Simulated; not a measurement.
Space group P2_1/m (No. 11). a = 5.039 Å, b = 3.568 Å, c = 9.079 Å, α = 90.00°, β = 97.09°, γ = 90.00°
```json
{"atom": "Hf", "site": "2e", "symmetry": "m", "x": "0.2839", "y": "0.7500", "z": "0.6526"}
{"atom": "S", "site": "2e", "symmetry": "m", "x": "0.8857", "y": "0.7500", "z": "0.1766"}
{"atom": "S", "site": "2e", "symmetry": "m", "x": "0.2382", "y": "0.2500", "z": "0.4467"}
{"atom": "S", "site": "2e", "symmetry": "m", "x": "0.5295", "y": "0.2500", "z": "0.8237"}
```

Equation of state of this HfS3 structure (not necessarily the ground state), with shape and atoms relaxed at each volume where symmetry leaves them free. The calculation used DFT PBEsol, scalar-relativistic, plane waves, PAW.

Plane waves to 420 eV, a k mesh through Γ of 6×8×4 on the computed 8-atom cell and Gaussian smearing (0.02 eV); no spin polarisation.

```tsv
V (Å³/atom)	E − E(largest V) (meV/atom)	P (GPa)	gap on mesh (eV)
19.034	4.67	2.29	0.82
19.641	-1.18	0.89	0.86
20.249	-2.69	0.00	0.89
20.856	-1.76	-0.42	0.90
21.464	0.00	-0.47	0.91
```

Problem. Fit a third-order Birch–Murnaghan equation to E(V).

Solution. V0 = 20.25 Å³/atom, B0 = 21 GPa, B0' = 23.4. B0' is unusual or poorly fixed by this range.

Spin-orbit coupling is left out, which matters for the bands of heavy elements. The cell holds layers, and where no dispersion correction was added their binding is poorly described.

Wall times with 8 atoms in the input, where recorded: PBEsol cell relaxation, 75 s on 4 threads; PBEsol fixed-volume relaxation (4 runs), 1.7 to 1.8 min each on 2 threads. They ran on Intel Xeon Platinum 8488C (Sapphire Rapids). This isn't a like-for-like benchmark. The hosts were shared, so the times are rough. The program was a development build.
